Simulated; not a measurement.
## Calculated ³³S NMR of the central transition for TaAg₇S₆

Cell: an entry of the Crystallography Open Database (COD; perhaps a calculated or model structure), its atoms then relaxed with PBE in this cell.

```cif
data_TaAg7S6
_symmetry_space_group_name_H-M 'Pc'
_symmetry_Int_Tables_number 7
_cell_length_a 7.4530
_cell_length_b 7.4026
_cell_length_c 12.9016
_cell_angle_alpha 90.000
_cell_angle_beta 125.218
_cell_angle_gamma 90.000
loop_
_atom_site_label
_atom_site_type_symbol
_atom_site_symmetry_multiplicity
_atom_site_Wyckoff_symbol
_atom_site_fract_x
_atom_site_fract_y
_atom_site_fract_z
Ta Ta 2 a 0.0039 0.7470 0.4985
Ag3 Ag 2 a 0.4797 0.9194 0.2124
Ag5 Ag 2 a 0.8452 0.6126 0.1488
Ag7 Ag 2 a 0.0568 0.7138 0.0271
Ag9 Ag 2 a 0.4241 0.5122 0.2392
Ag11 Ag 2 a 0.7070 0.9654 0.9887
Ag13 Ag 2 a 0.3650 0.5365 0.4385
Ag15 Ag 2 a 0.2545 0.8315 0.7920
S17 S 2 a 0.3837 0.7553 0.6122
S19 S 2 a 0.8938 0.0031 0.3742
S21 S 2 a 0.2308 0.7672 0.2649
S23 S 2 a 0.8540 0.5138 0.3539
S25 S 2 a 0.4790 0.7728 0.0255
S27 S 2 a 0.8686 0.7442 0.6212
```

One atom of each set is listed.

Computed with an electronic-structure code: DFT, PBE, plane waves and PAW, scalar-relativistic, 420 eV cutoff, Γ-centred 5×4×3 k-points, Fermi–Dirac smearing 0.02 eV.

³³S has I = 3/2 and Q = -69.40 mb (Pyykkö 2018); at 23.5 T its Larmor frequency is ν₀ = 76.9 MHz. Only the quadrupole interaction is simulated: positions count from each site's isotropic chemical shift, and shift anisotropy, dipolar and J coupling are left out.

**Question.** Give C_Q, η, the quadrupolar product P_Q = |C_Q|(1 + η²/3)^½, the second-order isotropic shift and the breadth of the pattern (static powder) for each S site.

**Answer.** 

```tsv
site	first shell	C_Q (MHz)	η	P_Q (MHz)	δ_QIS (ppm)	breadth (kHz)
S17	1 Ta at 2.32 Å, 3 Ag at 2.48–2.70 Å; also 1 Ag at 3.03 Å	9.75	0.31	9.90	-415	206
S19	1 Ta at 2.31 Å, 3 Ag at 2.56–2.64 Å	8.33	0.42	8.57	-310	161
S21	6 Ag at 2.51–2.98 Å	4.07	0.94	4.62	-90.4	52.1
S23	1 Ta at 2.30 Å, 3 Ag at 2.49–2.71 Å; also 1 Ag at 3.31 Å	7.92	0.98	9.10	-350	202
S25	5 Ag at 2.46–2.64 Å	-4.87	0.47	5.04	-107	57.0
S27	1 Ta at 2.32 Å, 3 Ag at 2.50–2.68 Å	9.40	0.14	9.43	-376	168
```

δ_QIS = −(ν_Q²/30ν₀²)[I(I+1) − 3/4](1 + η²/3) × 10⁶ ppm with ν_Q = 3|C_Q|/[2I(2I−1)]; it falls as 1/B₀² in ppm, and the breadth as 1/B₀ in kHz.

At S17 and S19 V_zz points along its shortest bond, to Ta (within 7°) in each case.

Without spin–orbit coupling the gradients at and beside Ta can be off by some per cent, at some sites by more.

Cost: the run behind this (28 atoms in its input) took 14 min of wall time on 4 threads of Arm Neoverse V2, with a peak memory of 4.5 GiB. The command was `dft run input.yaml --threads 4 --pin off --max-ram 8192MiB --backend cpu --events-out ev --progress --plain --runs-dir out`. The host was shared, and the program was a development build.
